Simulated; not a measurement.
## 17O NMR of the central transition in H7Se2NO6

Cell: a Materials Project structure (computed, not necessarily an observed phase), atoms as given.

```cif
data_H7Se2NO6
_symmetry_space_group_name_H-M 'P2_12_12_1'
_symmetry_Int_Tables_number 19
_cell_length_a 5.9161
_cell_length_b 6.5051
_cell_length_c 17.9508
_cell_angle_alpha 90.000
_cell_angle_beta 90.000
_cell_angle_gamma 90.000
loop_
_atom_site_label
_atom_site_type_symbol
_atom_site_symmetry_multiplicity
_atom_site_Wyckoff_symbol
_atom_site_fract_x
_atom_site_fract_y
_atom_site_fract_z
H1 H 4 a 0.1043 0.5854 0.1808
H5 H 4 a 0.8811 0.5280 0.1241
H9 H 4 a 0.8886 0.4383 0.2135
H13 H 4 a 0.0681 0.3439 0.1488
H17 H 4 a 0.3491 0.5371 0.8641
H21 H 4 a 0.2355 0.6934 0.9982
H25 H 4 a 0.0154 0.2655 0.7805
Se29 Se 4 a 0.5104 0.4279 0.0093
Se33 Se 4 a 0.9552 0.5572 0.8553
N N 4 a 0.9853 0.4745 0.1671
O41 O 4 a 0.7007 0.5994 0.0446
O45 O 4 a 0.8242 0.6921 0.7872
O49 O 4 a 0.5376 0.4469 0.9145
O53 O 4 a 0.2393 0.5903 0.8235
O57 O 4 a 0.2439 0.5528 0.0250
O61 O 4 a 0.9214 0.2952 0.8271
```

One atom of each set is listed.

Level of theory: DFT, PBE, plane waves and PAW, scalar-relativistic, 420 eV cutoff, Γ-centred 4×4×2 k-points, Fermi–Dirac smearing 0.02 eV.

17O has I = 5/2 and Q = -25.58 mb (Pyykkö 2018); at 18.8 T its Larmor frequency is ν₀ = 108.6 MHz. Only the quadrupole interaction is simulated: positions count from each site's isotropic chemical shift, and shift anisotropy, dipolar and J coupling are left out.

Problem. What does the 17O spectrum (static powder) show for each site?

Solution. 

```
site                                first shell  C_Q (MHz)     η  P_Q (MHz)  δ_QIS (ppm)  breadth (kHz)
 O41    1 Se at 1.71 Å; also 2 H at 1.57–1.84 Å      -8.36  0.12       8.38        -35.8           22.2
 O45    1 Se at 1.69 Å; also 3 H at 1.61–2.03 Å      -8.94  0.07       8.95        -40.8           24.5
 O49         1 Se at 1.71 Å; also 1 H at 1.55 Å      -8.62  0.27       8.72        -38.7           26.4
 O53  1 H at 1.04 Å, 1 Se at 1.79 Å, angle 109°      -8.09  0.98       9.30        -44.1           35.9
 O57  1 H at 1.03 Å, 1 Se at 1.80 Å, angle 112°      -7.80  0.88       8.76        -39.0           31.7
 O61  1 H at 1.02 Å, 1 Se at 1.79 Å, angle 111°      -7.98  0.90       9.00        -41.2           33.5
```

δ_QIS = −(ν_Q²/30ν₀²)[I(I+1) − 3/4](1 + η²/3) × 10⁶ ppm with ν_Q = 3|C_Q|/[2I(2I−1)]; it falls as 1/B₀² in ppm, and the breadth as 1/B₀ in kHz.

At O41, O45 and O49 V_zz points along its bond to Se (within 2°) in each case.

The largest force is 0.3 eV/Å, so the atoms aren't at the calculated equilibrium and relaxing them would move these values.

The run behind this (64 atoms in its input) took 15 min of wall time on one thread of Arm Neoverse N1, with a peak memory of 2.2 GiB. Launch command: `dft run input.yaml --threads 1 --pin off --max-ram 3072MiB --backend cpu --events-out ev --progress --plain --runs-dir out`. The host was shared, and the program was a development build.
